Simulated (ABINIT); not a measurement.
## ZrO2: band structure with LDA

The system is ZrO2.

```
Zr O
1.0
     5.26000    0.00000    0.00000
     0.00000    5.06800    0.00000
     0.00000    0.00000    5.07700
Zr O
4 8
Direct
  0.53000 0.73300 0.25000
  0.47000 0.26700 0.75000
  0.03000 0.26700 0.25000
  0.97000 0.73300 0.75000
  0.72900 0.46300 0.50000
  0.27100 0.53700 0.00000
  0.22900 0.53700 0.50000
  0.77100 0.46300 0.00000
  0.86100 0.93200 0.39400
  0.13900 0.06800 0.89400
  0.36100 0.06800 0.39400
  0.63900 0.93200 0.89400
```

Measurements of this composition are mostly on another form, of space group No. 14.

| Quantity | Value |
| --- | --- |
| Program | ABINIT 10.8.3 (patched build) |
| Task | band structure |
| Functional | LDA |
| Potentials or basis | JTH PAW LDA v2.0 |
| Cutoff | 626 eV |
| k mesh | 3 × 3 × 3 |
| Occupations | fermi-dirac, width 0.05 eV |
| Spin | no spin polarisation |
| Fine-grid cutoff | 1224.51 eV |

* Pressure: -7.0 GPa
* Largest force: 0.217 eV/Å
* Band gap on the k mesh: 3.81 eV, indirect (least direct gap 4.03 eV)
* Band gap along the path: 3.77 eV, indirect (least direct gap 3.90 eV)
* Valence electrons inside the program's atomic spheres: Zr 8.93; O 4.59, 4.57

Forces on the atoms (eV/Å):
```
Zr   0.081  0.159  0.124
Zr  -0.081 -0.159  0.124
Zr   0.081 -0.159  0.124
Zr  -0.081  0.159  0.124
O    0.038  0.094 -0.127
O   -0.038 -0.094 -0.127
O    0.038 -0.094 -0.127
O   -0.038  0.094 -0.127
O    0.151  0.116  0.004
O   -0.151 -0.116  0.004
O    0.151 -0.116  0.004
O   -0.151  0.116  0.004
```

Stress tensor (GPa, compression positive):
```
-6.59  0.00  0.00
 0.00 -7.82  0.00
 0.00  0.00 -6.52
```

Levels at the corners of the path, in eV from the valence-band top:
```tsv
point	band 44	band 45	band 46	band 47	band 48	band 49	band 50	band 51	band 52	band 53
Γ	-0.96	-0.80	-0.30	-0.14	0.00	4.30	4.32	4.54	4.87	4.90
X	-0.86	-0.76	-0.42	-0.19	-0.13	3.77	4.22	4.33	4.84	4.96
S	-1.49	-0.96	-0.96	-0.39	-0.39	3.87	3.87	4.17	4.17	5.18
Y	-0.89	-0.39	-0.39	-0.27	-0.27	3.95	3.95	4.45	4.45	5.36
Γ	-0.96	-0.80	-0.30	-0.14	0.00	4.30	4.32	4.54	4.87	4.90
Z	-0.82	-0.69	-0.69	-0.45	-0.45	4.46	4.46	4.86	4.86	4.99
U	-1.01	-0.76	-0.76	-0.50	-0.50	4.11	4.11	4.37	4.37	4.88
R	-1.48	-0.86	-0.86	-0.86	-0.86	3.97	3.97	3.97	3.97	5.01
T	-1.40	-0.73	-0.73	-0.73	-0.73	4.42	4.42	4.42	4.42	5.36
Z	-0.82	-0.69	-0.69	-0.45	-0.45	4.46	4.46	4.86	4.86	4.99
```

Wall time 11 min on 1 thread of Arm Neoverse V1, on a shared host, peak memory 0.32 GiB.

As with any semilocal functional, this LDA gap is likely too small.
